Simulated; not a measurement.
**Sr3AlO4F — ⁸⁷Sr NMR of the central transition**

Cell: a computed structure from the Materials Project (it need not be an observed phase).

Space group I4/mcm (No. 140); a = 6.8358, c = 11.2626 Å.

```
site  Wyckoff  site symmetry       x       y       z
 Sr1       8h           m.2m  0.8313  0.3313  0.5000
 Sr5       4a            422  0.0000  0.0000  0.2500
  Al       4b           -42m  0.0000  0.5000  0.2500
   O      16l            ..m  0.8578  0.3578  0.1481
   F       4c          4/m..  0.0000  0.0000  0.5000
```

One atom of each set is listed; the run and its k-mesh use a cell of 18 atoms with edges of 7.42, 7.42, 7.42 Å.

All values are calculated (DFT, r2SCAN, plane waves and PAW, scalar-relativistic, 500 eV cutoff, Γ-centred 4×4×4 k-points, Fermi–Dirac smearing 0.02 eV), not measured.

⁸⁷Sr has I = 9/2 and Q = 305.0 mb (Pyykkö 2018); at 18.8 T its Larmor frequency is ν₀ = 34.8 MHz. Only the quadrupole interaction is simulated: positions count from each site's isotropic chemical shift, and shift anisotropy, dipolar and J coupling are left out.

(1) Give C_Q, η, the quadrupolar product P_Q = |C_Q|(1 + η²/3)^½, the second-order isotropic shift and the breadth of the pattern (static powder) for each Sr site.

## Answers

(1) 

```tsv
site	first shell	C_Q (MHz)	η	P_Q (MHz)	δ_QIS (ppm)	breadth (kHz)
Sr1	6 O at 2.47–2.71 Å, 2 F at 2.54 Å	23.0	0.00	23.0	-609	111
Sr5	2 F at 2.82 Å, 8 O at 2.87 Å	36.0	0.00	36.0	-1484	269
```

δ_QIS = −(ν_Q²/30ν₀²)[I(I+1) − 3/4](1 + η²/3) × 10⁶ ppm with ν_Q = 3|C_Q|/[2I(2I−1)]; it falls as 1/B₀² in ppm, and the breadth as 1/B₀ in kHz.

An axis of threefold or higher order runs through Sr5, so V_zz lies along it and η is zero.

Without spin–orbit coupling (the program notes it for Sr) the gradients can shift by some per cent, and by up to a factor of two, as the program warns.

Run time: the run behind this (18 atoms in its input) took 75 s of wall time on one thread of Arm Neoverse V1. Command: `dft run input.yaml --threads 1 --pin off --max-ram 2560MiB --backend cpu --events-out ev --progress --plain --runs-dir out`. The host was shared, so the time is rough. The program was a development build.
